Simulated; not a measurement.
The system is TiAu.

```
Au Ti
1.0
     2.98648    0.00000    0.00000
    -1.49324    2.58636    0.00000
     0.00000    0.00000    4.55402
Au Ti
1 1
Direct
  0.33333 0.66667 0.50000
  0.00000 0.00000 0.00000
```

Measurements of this composition are mostly on another form, of space group No. 51.

Base run:

| Property | Result |
| --- | --- |
| Program | unnamed code |
| Functional | PBEsol |
| Potentials or basis | all-electron LAPW, scalar-relativistic |
| Cutoff | 238 eV (chosen from the basis error) |
| Basis error allowed | 0.001 eV/atom |
| k mesh | 10 × 10 × 6 |
| Occupations | fermi-dirac, width 0.05 eV |
| Spin | no spin polarisation |

Its results: pressure -7.3 GPa.

Problem. The run is repeated on the same cell with these changes: functional from PBEsol to LDA. What comes out?

Solution. Pressure -11.4 GPa.

LDA binds more tightly than PBEsol, so the same cell stands under less pressure.

Wall time of the runs with 2 atoms in the input: LDA band structure, 40 s; PBEsol band structure, 41 s. They ran on one thread of Arm Neoverse V2. The times give a sense of scale, and aren't a controlled comparison. The hosts were shared with other jobs. The program was a development build.
